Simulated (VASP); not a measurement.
Input of a VASP 6.6.1 run:

File run.py:

```python
from ase.calculators.vasp import Vasp
from ase.dft.bandgap import bandgap
from ase.io import read

atoms = read('Li3Pb.xyz')
calc = Vasp(
    directory='calc',
    xc='pbesol',
    pp='PBE',
    setups='recommended',
    pp_version='54',
    prec='Accurate',
    encut=520,
    ediff=1e-07,
    ismear=0,
    sigma=0.05,
    lreal=False,
    lasph=True,
    nelm=100,
    algo='Normal',
    isif=2,
    lwave=False,
    lcharg=True,
    lelf=True,
    lvhar=True,
    kpts=[8, 8, 8],
    gamma=True,
)
atoms.calc = calc

print('energy (eV):', atoms.get_potential_energy())
print('free energy (eV):', atoms.get_potential_energy(force_consistent=True))
print('forces (eV/A):')
print(atoms.get_forces())
print('stress (eV/A^3, Voigt):', atoms.get_stress())
print('Fermi level (eV):', calc.get_fermi_level())
gap, top, bottom = bandgap(calc)
print('band gap (eV):', gap, 'from (spin, k, band)', top, 'to', bottom)
```

The input Li3Pb.xyz:

```xyz
4
Lattice="-2.3357427300 2.3357427300 3.3442921900 2.3357427300 -2.3357427300 3.3442921900 2.3357427300 2.3357427300 -3.3442921900" Properties=species:S:1:pos:R:3 pbc="T T T"
Pb     0.0000000000      0.0000000000      0.0000000000
Li     0.0000000000      0.0000000000      3.3442921900
Li     2.3357427300      0.0000000000      1.6721460950
Li     0.0000000000      2.3357427300      1.6721460950
```

Potentials or basis: VASP PAW PBE potentials, release 54 (Pb_d, Li_sv).

Run with:

```bash
$ python run.py
```

Q: What does it give for the band gap on the k mesh?

A: None (metal or under the smearing width).

Caveat: the PAW data sets were made with another functional, which shifts forces and pressure a little. Spin-orbit coupling is left out, which matters for the levels of Pb.

The PBEsol single point behind this (4 atoms in its input) took 39 s of wall time on one MPI rank of Intel Xeon Platinum 8488C (Sapphire Rapids). The host was shared, so the time is rough.
